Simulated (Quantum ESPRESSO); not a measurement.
The system is TlI.

```xyz
2
Lattice="4.1980 0.0000 0.0000 0.0000 4.1980 0.0000 0.0000 0.0000 4.1980" Properties=species:S:1:pos:R:3 pbc="T T T"
Tl    0.0000    0.0000    0.0000
I     2.0990    2.0990    2.0990
```

* Program: Quantum ESPRESSO 7.5
* Task: single point
* Functional: PBE
* Potentials or basis: SSSP 1.3 efficiency PBE
* Cutoff: 748 eV
* Density cutoff: 5987 eV
* k mesh: 6 × 6 × 6
* Occupations: fermi-dirac, width 0.05 eV
* Spin: no spin polarisation

On this cell: pressure 1.0 GPa; largest force zero by symmetry; band gap on the k mesh 1.59 eV, indirect (least direct gap 1.97 eV).

The same run follows on a disturbed copy (atoms moved at random, drawn with an rms of 0.05 Å):

```
Tl I
1.0
     4.19800    0.00000    0.00000
     0.00000    4.19800    0.00000
     0.00000    0.00000    4.19800
Tl I
1 1
Cartesian
  -0.0042 -0.0281 0.0252
  2.0945 2.1189 2.0769
```

What changes?

The energy moves by +0.3 meV/atom; pressure 1.0 GPa; largest force 0.019 eV/Å; band gap on the k mesh 1.59 eV, indirect (least direct gap 1.97 eV).

Forces on the atoms (eV/Å):
```
Tl   0.000  0.013 -0.013
I    0.000 -0.013  0.013
```

Caveats: spin-orbit coupling is left out, which as a rule narrows the gap of such compounds by several tenths of an eV.

A k mesh can miss the band edges.

Time and hardware: of two timed runs behind this (PBE single point; inputs of 2 atoms), the shorter needed 29 s of wall time and the longer 1.8 min, on one thread of Arm Neoverse V1. Launch command: `OMP_NUM_THREADS=1 pw.x -in pw.in > pw.out`. The hosts were shared with other jobs.
